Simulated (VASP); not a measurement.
## LuN: single point with LDA

LuN:

```
CELL_PARAMETERS angstrom
0.00000 2.38300 2.38300
2.38300 0.00000 2.38300
2.38300 2.38300 0.00000
ATOMIC_POSITIONS crystal
Lu 0.00000 0.00000 0.00000
N 0.50000 0.50000 0.50000
```

```
Program                : VASP 6.6.1
Task                   : single point
Functional             : LDA
Potentials or basis    : VASP PAW PBE potentials, release 64 (Lu, N)
Cutoff                 : 520 eV
k mesh                 : 6 × 6 × 6
Occupations            : gaussian, width 0.1 eV
Spin                   : no spin polarisation
Dipole correction      : no
Further INCAR settings : ALGO = Normal; EDIFF = 1e-07; NBANDS = 22
```

```json
{
  "Pressure": "-10.8 GPa",
  "Band gap on the k mesh": "none (metal or under the smearing width)"
}
```

Levels at points of the mesh, in eV from the Fermi level:
```
           k point  band 12  band 13  band 14  band 15  band 16  band 17  band 18  band 19
(0.00, 0.00, 0.00)    -3.24     0.11     0.11     0.11     3.14     3.14     3.14     3.50
(0.50, 0.00, 0.00)    -3.23    -3.23    -2.69    -2.69     5.94     6.75     6.82     6.82
(0.50, 0.50, 0.00)    -3.28    -2.27    -0.54    -0.54    -0.11     7.42     7.58     8.68
```

It took 6.6 s on 1 thread of Intel(R) Xeon(R) 6975P-C (Granite Rapids) (shared host), peak memory 0.16 GiB.

Caveat: the k mesh is coarse (spacing up to 0.38 Å⁻¹), so the values aren't converged; the PAW data sets were made with another functional, which shifts forces and pressure a little. The run has no spin-orbit coupling, so splittings on Lu are missing.
